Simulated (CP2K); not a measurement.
Runs of CP2K 2026.2 on Al2Au. Symmetry: Fm-3m, No. 225, cubic system. The conventional cell has a = 6.000 Å, b = 6.000 Å, c = 6.000 Å, α = 90.00°, β = 90.00°, γ = 90.00°. Around Au (site symmetry m-3m) lie 8 Al at 2.60 Å. Al (site symmetry -43m) has 4 Au at 2.60 Å as nearest neighbours. 

```tsv
task	level	potentials or basis	cell	k mesh	smearing	EPS_DEFAULT	k points reduced by the point group	NGRIDS	CUTOFF of the grids	EXTRAPOLATION	gap on the mesh (eV)	pressure (GPa)	V0 of scaled cells (Å³/atom)	B0 (GPa)
equation of state	LDA	GTH_POTENTIALS Au GTH-PADE-q11, Al GTH-PADE-q3; TZVP-MOLOPT-PBE-GTH basis	as given	8 × 8 × 8	fermi-dirac 0.1 eV	1.0E-9	yes	5	500 Ry	-	-	-	(a)	116
relaxation of cell and atoms	PBE	POTENTIAL_UZH Au GTH-PBE-q11, Al GTH-PBE-q3; TZVP-MOLOPT-PBE-GTH basis	relaxed	6 × 6 × 6	fermi-dirac 0.05 eV	1.0E-10	-	4	700 Ry	USE_PREV_P	none	0.0	-	-
equation of state	PBEsol	POTENTIAL_UZH Au GTH-PBE-q11, Al GTH-PBE-q3; TZVP-MOLOPT-PBE-GTH basis	as given	8 × 8 × 8	fermi-dirac 0.05 eV	1.0E-10	yes	5	500 Ry	-	-	-	(b)	107
band structure	PBEsol	POTENTIAL_UZH Au GTH-PBE-q11, Al GTH-PBE-q3; TZVP-MOLOPT-PBE-GTH basis	as given	8 × 8 × 8	fermi-dirac 0.0259 eV	1.0E-10	yes	5	500 Ry	-	none	2.9	-	-
band structure	r2SCAN	POTENTIAL_UZH Au GTH-SCAN-q11, Al GTH-SCAN-q3; TZVP-MOLOPT-SCAN-GTH basis	as given	8 × 8 × 8	fermi-dirac 0.0259 eV	1.0E-9	yes	4	675 Ry	-	none	-0.1	-	-
```

Alike in all rows: no spin polarisation.

**Question.** Estimate the missing entries.

**Answer.** (a) 17.67; (b) 18.47.

Caveats: with these potentials and basis sets, volumes of gold and of layered tellurides can stand 1.5 % and more from those of plane-wave programs; the basis of atomic orbitals isn't converged, which shifts pressures, moduli and gaps; the potentials were made for another functional, which shifts forces and pressure (some runs); more than 0.5 GPa of stress was left at the end, so the final cell isn't listed (some runs); the run breaks the cell's symmetry a little (some runs).

A k mesh can miss the band edges, and the runs leave out spin-orbit coupling on Au.

A gap of «none» marks a metal or a gap under the smearing width.

Not every run made on this cell is shown here.

Wall time of the runs with 3 atoms in the input: PBEsol band structure, 87 s; r2SCAN band structure, 2.3 min; PBE cell relaxation, 6 min; LDA equation of state, 6.4 min; PBEsol equation of state, 8.3 min. They ran on one thread of Arm Neoverse V1 or Arm Neoverse V2. The times give a sense of scale, and aren't a controlled comparison. The hosts were shared with other jobs, which can slow a run.
